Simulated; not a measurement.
Relax this structure to zero stress and force, keeping its symmetry:

```xyz
6
Lattice="4.6967 0.0000 0.0000 0.0000 4.2708 0.0000 -2.0293 0.0000 8.7693" Properties=species:S:1:pos:R:3 pbc="T T T"
Ca    1.3383    1.0677    2.5237
Ca    1.3291    3.2031    6.2457
Sb    3.7197    1.0677    0.1708
Sb   -1.0523    3.2031    8.5985
Sb   -1.0172    1.0677    5.4104
Sb    3.6847    3.2031    3.3589
```

These are results of DFT PBE, scalar-relativistic, plane waves, PAW, not measurements.

Settings: cutoff 420 eV, Γ-centred mesh 8×8×4 on the computed 6-atom cell, Gaussian smearing of 0.10 eV; no spin polarisation.

Q: What does it relax to?

A: The volume falls by 0.66 Å³/atom to 28.65 Å³/atom, and the energy falls by 5.8 meV/atom. Final structure:
```yaml
crystal:
  lattice:
    - [4.66973, 0.00000, -0.07428]
    - [0.00000, 4.28953, 0.00000]
    - [-2.15632, 0.00000, 8.61740]
  atoms:
    - { symbol: Ca, position: [0.39749, 0.25000, 0.29105] }
    - { symbol: Ca, position: [0.60251, 0.75000, 0.70895] }
    - { symbol: Sb, position: [0.76247, 0.25000, 0.01334] }
    - { symbol: Sb, position: [0.23753, 0.75000, 0.98666] }
    - { symbol: Sb, position: [0.05974, 0.25000, 0.62152] }
    - { symbol: Sb, position: [0.94026, 0.75000, 0.37848] }
```

Course of the relaxation (steps run on the plane waves of an earlier cell, and the basis is chosen afresh near the end, so energy and pressure can step there; trial steps that raised the energy were taken back; energies are free energies):

```tsv
step	E − E_final (meV/atom)	largest force component (eV/Å)	P (GPa)	V (Å³/atom)
1	5.8	0.307	0.29	29.32
2	1.8	0.076	-0.36	29.25
3	0.6	0.042	-0.09	28.96
4	0.2	0.038	0.10	28.76
5	0.4	0.040	-0.15	28.85
6	0.0	0.009	-0.01	28.77
7	-0.1	0.003	0.00	28.73
8	-0.1	0.008	0.03	28.69
9	-0.1	0.009	0.01	28.67
10	-0.1	0.005	0.01	28.67
11	-0.1	0.001	0.01	28.66
12	-0.1	0.001	0.01	28.65
13	0.0	0.001	0.01	28.65
```

Cost: 1 run of about 8.3 core-minutes, on Arm Neoverse V2 (shared hosts).